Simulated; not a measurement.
**Which functional gives which lattice for TlF?**

Starting cell:

```cif
data_structure
_symmetry_space_group_name_H-M 'I4/mmm'
_symmetry_Int_Tables_number 139
_cell_length_a 3.9448
_cell_length_b 3.9448
_cell_length_c 5.5606
_cell_angle_alpha 90.000
_cell_angle_beta 90.000
_cell_angle_gamma 90.000
_cell_volume 86.53
loop_
_atom_site_label
_atom_site_type_symbol
_atom_site_symmetry_multiplicity
_atom_site_Wyckoff_symbol
_atom_site_fract_x
_atom_site_fract_y
_atom_site_fract_z
_atom_site_occupancy
Tl1 Tl 2 a 0.00000 0.00000 0.00000 1
F1 F 2 b 0.00000 0.00000 0.50000 1
```

Plane waves and PAW, scalar-relativistic (no spin–orbit coupling), 8×8×8 k-mesh. No spin polarisation. In the setting of the table the starting cell (space group Fmmm) has 3.945 × 3.939 × 3.937 Å, angles 60.1 / 60.0 / 59.9°. Each functional was followed to zero pressure with shape and atoms relaxed, then fitted over four more volumes within ±4 % of it.

(1) What cell, stiffness and gap does each give?

Answers

(1) 
```
functional  V0 (Å³/atom)                                                 cell  B0 (GPa)  B′ from the pressures  gap on the mesh  cutoff (eV)
      RPBE         25.30  4.156 × 4.150 × 4.148 Å, angles 60.1 / 60.0 / 59.9°        21                    5.0          2.67 eV          420
    revPBE         24.67  4.121 × 4.116 × 4.113 Å, angles 60.1 / 60.0 / 59.9°        23                    5.1          2.57 eV          420
```

The volumes span 2.6 %, from revPBE to RPBE; the larger cell is the softer one (21 against 23 GPa). Of 5 runs of this kind 3 are left out: 3 are in doubt (a loose fit, a gap or moment that comes and goes along the fit, no cell at zero pressure, a state that may not be the lowest or a known fault).

Caveats: gaps at these levels are rough, and mostly too small.

Points behind the fit for revPBE:

```json
{"V (Å³/atom)": "23.682", "E − Emin (meV/atom)": "3.12", "P (GPa)": "1.05"}
{"V (Å³/atom)": "24.175", "E − Emin (meV/atom)": "0.73", "P (GPa)": "0.50"}
{"V (Å³/atom)": "24.668", "E − Emin (meV/atom)": "0.00", "P (GPa)": "0.00"}
{"V (Å³/atom)": "25.162", "E − Emin (meV/atom)": "0.68", "P (GPa)": "-0.44"}
{"V (Å³/atom)": "25.655", "E − Emin (meV/atom)": "2.62", "P (GPa)": "-0.83"}
```

Wall time of the runs with 2 atoms in the input, where recorded: RPBE fixed-volume relaxation (6 runs), 1.9 to 2.2 s each; revPBE fixed-volume relaxation (6 runs), 1.9 to 2.3 s each. They ran on 4 threads of Arm Neoverse V1. Launch command: `dft run input.yaml --threads 4 --pin off --max-ram 8192MiB --backend cpu --events-out ev --progress --plain --runs-dir out`. Each time covers all that its run computed. The hosts were shared, so the times are rough. The program was a development build.
